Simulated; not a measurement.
**Cs₂TiI₆O₁₈ — Ti-47 NMR of the central transition**

Cell: a refined structure from the COD, ions relaxed with PBE at fixed cell.

Space group R-3:H (No. 148); a = 11.6726, c = 11.6399 Å, γ = 120.00°.

```csv
site,Wyckoff,site symmetry,x,y,z
Cs,6c,3.,0.0000,0.0000,0.1643
Ti,3b,-3.,0.0000,0.0000,0.5000
I,18f,1,0.3106,0.0477,0.3916
O10,18f,1,0.1491,0.0471,0.3964
O16,18f,1,0.3695,0.1288,0.5315
O22,18f,1,0.3916,0.1897,0.2960
```

One atom of each set is listed; the run and its k-mesh use a cell of 27 atoms with edges of 7.78, 7.78, 7.78 Å.

Method: Kohn–Sham DFT, PBE, plane waves and PAW, scalar-relativistic, 420 eV cutoff, Γ-centred 3×3×3 k-points, Fermi–Dirac smearing 0.02 eV.

Ti-47 has I = 5/2 and Q = 302.0 mb (Pyykkö 2018); at 11.7 T its Larmor frequency is ν₀ = 28.1 MHz. Only the quadrupole interaction is simulated: positions count from each site's isotropic chemical shift, and J coupling is left out, as are shift anisotropy and dipolar coupling, which fast spinning averages.

(1) What does the Ti-47 spectrum (fast magic-angle spinning) show for each site?

Results:

(1) 

```tsv
site	first shell	C_Q (MHz)	η	P_Q (MHz)	δ_QIS (ppm)	breadth (kHz)
Ti	6 O at 1.96 Å	-2.43	0.00	2.43	-44.6	2.69
```

δ_QIS = −(ν_Q²/30ν₀²)[I(I+1) − 3/4](1 + η²/3) × 10⁶ ppm with ν_Q = 3|C_Q|/[2I(2I−1)]; it falls as 1/B₀² in ppm, and the breadth as 1/B₀ in kHz.

An axis of threefold or higher order runs through Ti, so V_zz lies along it and η is zero.

Timing: the run behind this (27 atoms in its input) took 87 s on 2 threads of Arm Neoverse V2, with a peak memory of 1.2 GiB. Command: `dft run input.yaml --threads 2 --pin off --max-ram 5120MiB --backend cpu --events-out ev --progress --plain --runs-dir out`. The host was shared with other jobs. The program was a development build.
